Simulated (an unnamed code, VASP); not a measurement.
## HgS in VASP and in the unnamed code

Contents of INCAR:

```
  PREC = Accurate
  ENCUT = 520
  EDIFF = 1E-6
  ISMEAR = -1
  SIGMA = 0.05
  LREAL = False
  LASPH = True
  NELM = 80
  ALGO = Normal
  ISIF = 2
  LWAVE = False
  LCHARG = False
  MAGMOM = 0 0 0 0 0 0
  LORBIT = 11
  LSORBIT = True
  GGA_COMPAT = False
  GGA = PE
```

File KPOINTS:

```
Automatic mesh
0
Gamma
  6 6 6
```

Contents of POSCAR:

```
HgS
1.0
    0.0000000000      2.9258500000      2.9258500000
    2.9258500000      0.0000000000      2.9258500000
    2.9258500000      2.9258500000      0.0000000000
Hg S
1 1
Direct
    0.0000000000      0.0000000000      0.0000000000
    0.7500000000      0.7500000000      0.7500000000
```

Contents of KPOINTS_OPT:

```
path GXWKGLUWLK,UX
20
line-mode
reciprocal
 0.0000000000  0.0000000000  0.0000000000  G
 0.5000000000  0.0000000000  0.5000000000  X

 0.5000000000  0.0000000000  0.5000000000  X
 0.5000000000  0.2500000000  0.7500000000  W

 0.5000000000  0.2500000000  0.7500000000  W
 0.3750000000  0.3750000000  0.7500000000  K

 0.3750000000  0.3750000000  0.7500000000  K
 0.0000000000  0.0000000000  0.0000000000  G

 0.0000000000  0.0000000000  0.0000000000  G
 0.5000000000  0.5000000000  0.5000000000  L

 0.5000000000  0.5000000000  0.5000000000  L
 0.6250000000  0.2500000000  0.6250000000  U

 0.6250000000  0.2500000000  0.6250000000  U
 0.5000000000  0.2500000000  0.7500000000  W

 0.5000000000  0.2500000000  0.7500000000  W
 0.5000000000  0.5000000000  0.5000000000  L

 0.5000000000  0.5000000000  0.5000000000  L
 0.3750000000  0.3750000000  0.7500000000  K

 0.6250000000  0.2500000000  0.6250000000  U
 0.5000000000  0.0000000000  0.5000000000  X
```

Contents of input.yaml:

```yaml
crystal:
  lattice:
    - [0.0, 2.92585, 2.92585]
    - [2.92585, 0.0, 2.92585]
    - [2.92585, 2.92585, 0.0]
  atoms:
    - { symbol: Hg, position: [0.0, 0.0, 0.0] }
    - { symbol: S, position: [0.75, 0.75, 0.75] }
hamiltonian:
  xc: pbe
  pseudopotentials: { kind: paw_fr }
magnetization:
  noncollinear: true
  spin_orbit: true
kpoints:
  mp_grid: { grid: [6, 6, 6] }
  band_path:
    path:
      - [[0.0, 0.0, 0.0], [0.5, 0.0, 0.5], [0.5, 0.25, 0.75], [0.375, 0.375, 0.75], [0.0, 0.0, 0.0], [0.5, 0.5, 0.5], [0.625, 0.25, 0.625], [0.5, 0.25, 0.75], [0.5, 0.5, 0.5], [0.375, 0.375, 0.75]]
      - [[0.625, 0.25, 0.625], [0.5, 0.0, 0.5]]
    npoints: 14
scf:
  occupations: { method: fermi_dirac, width: 0.05 }
  n_extra_bands: 6
output:
  forces: true
  stress: true
  eigenvalues: true
  fatbands: false
  write_density: true
  write_potential: true
  elf: true
  volumetric_format: npy
```

Measurements of this composition are mostly on another form, of space group No. 152.

Alike in both runs: task band structure; functional PBE; k mesh 6 × 6 × 6; occupations fermi-dirac, width 0.05 eV; spin-orbit coupling, no magnetisation.

|  | VASP | unnamed code |
| --- | --- | --- |
| version | VASP 6.6.1 | unnamed code |
| potentials or method | VASP PAW PBE potentials, release 64 (Hg, S) | unnamed-code PAW |
| plane-wave cutoff (eV) | 520 | 420 |
| valence electrons in the cell | 18 | 26 |

VASP gave:

```
gap on the k mesh at the Fermi level (eV) : 0.12
least direct gap on the mesh (eV)         : 0.12
gap along the band path (eV)              : 0.05
pressure (GPa)                            : 4.1
```

Question: What did the unnamed code give for the same quantities?

Answer: gap on the k mesh at the Fermi level (eV): 0.11; least direct gap on the mesh (eV): 0.11; gap along the band path (eV): 0.04; pressure (GPa): 3.6.

With one functional, cell and mesh, what is left measures potentials, basis and numerics. The two sets of potentials don't hold the same shells in valence.

Caveats: the k mesh misses the band edges, so the gap on the mesh is wider than the one along the path (unnamed code).

Time and hardware:

|  | VASP | unnamed code |
| --- | --- | --- |
| wall time | not given | 14 s |
| run on | 1 core | 2 threads |
| processor | Intel Xeon Platinum 8259CL (Skylake/Cascade Lake) | Arm Neoverse V1 |
| launch command | `mpirun -np 1 vasp_ncl > vasp.out` | `dft run input.yaml --threads 2 --pin off --max-ram 5632MiB --backend cpu --events-out ev --progress --plain --runs-dir out` |

Each time is that of a single run on a shared host, so it is rough. A time includes anything else that the run computed. The unnamed code was a development build. These times show the scale of the cost.
